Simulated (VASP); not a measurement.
**A VASP 6.6.1 single-point calculation on H4C**

INCAR

```
ENCUT = 520
EDIFF = 1E-7
PREC = Single
LWAVE = .FALSE.
LASPH = .TRUE.
ISMEAR = 2
IBRION = -1
NELM = 64
LREAL = .FALSE.
SIGMA = 0.3
NSW = 0
NBANDS = 12
GGA = PE
LCHARG = .FALSE.
ISIF = 2
```

KPOINTS

```
KPOINTS created by Atomic Simulation Environment
0
Gamma
8 8 8
0 0 0
```

POSCAR

```
H  C
 1.0000000000000000
    -2.2526877391000002    2.2526877391000002    2.3788382525000000
     2.2526877391000002   -2.2526877391000002    2.3788382525000000
     2.2526877391000002    2.2526877391000002   -2.3788382525000000
 H   C
   4   1
Cartesian
  1.6237460463661471  1.6237460463661471 -1.7503504994044221
 -1.6237460463661471  1.6237460463661471  1.7503504994044219
  1.6237460463661471 -1.6237460463661471  1.7503504994044221
  0.6289416927338536  0.6289416927338536  0.6284877530955778
  0.0000000000000000  0.0000000000000000 -0.0000000000000000
```

The recommended PBE PAW datasets give the neutral cell 8 valence electrons.

Command

```
mpirun -np 1 vasp_std
```

Question: How does this run end, and what does it give?

Answer: It converged. Results: gap between bands v and c on the k mesh 7.87 eV; least direct gap on the k mesh 7.87 eV; pressure 1.5 GPa; largest force 0.22 eV/Å. Band v is the last that the valence electrons fill when counted band by band, and c is the next.

OSZICAR

```
N       E                     dE             d eps       ncg     rms          rms(c)
DAV:   1     0.203250089951E+01    0.20325E+01   -0.33885E+03  1416   0.546E+02
DAV:   2    -0.256136892863E+02   -0.27646E+02   -0.26875E+02  1708   0.100E+02
DAV:   3    -0.272153932154E+02   -0.16017E+01   -0.16117E+01  1776   0.231E+01
DAV:   4    -0.272292587119E+02   -0.13865E-01   -0.13859E-01  1652   0.264E+00
DAV:   5    -0.272293703693E+02   -0.11166E-03   -0.11166E-03  1940   0.224E-01    0.877E+00
DAV:   6    -0.244249671712E+02    0.28044E+01   -0.74384E+00  1584   0.115E+01    0.430E+00
DAV:   7    -0.240934446475E+02    0.33152E+00   -0.85415E-01  1688   0.449E+00    0.228E+00
DAV:   8    -0.240323894836E+02    0.61055E-01   -0.10216E-01  1624   0.184E+00    0.241E-01
DAV:   9    -0.240335238437E+02   -0.11344E-02   -0.27402E-03  1676   0.296E-01    0.139E-01
DAV:  10    -0.240348439867E+02   -0.13201E-02   -0.10462E-03  1472   0.225E-01    0.299E-02
DAV:  11    -0.240348686111E+02   -0.24624E-04   -0.71293E-05  1724   0.507E-02    0.743E-03
DAV:  12    -0.240348738461E+02   -0.52350E-05   -0.71793E-06  1576   0.179E-02    0.389E-03
DAV:  13    -0.240348735732E+02    0.27290E-06   -0.78319E-07  1812   0.395E-03    0.556E-04
DAV:  14    -0.240348735065E+02    0.66721E-07   -0.29562E-08  1448   0.129E-03
   1 F= -.24034874E+02 E0= -.24039324E+02  d E =0.178003E-01
```

On sound settings PBE gives a gap of 7.86 eV on its mesh and a pressure of 1.5 GPa for the intended cell.

The VASP run behind this (5 atoms in its input) took 22 s of wall time on one MPI rank of Intel Xeon Platinum 8488C. The host was shared with other jobs, which can slow a run.
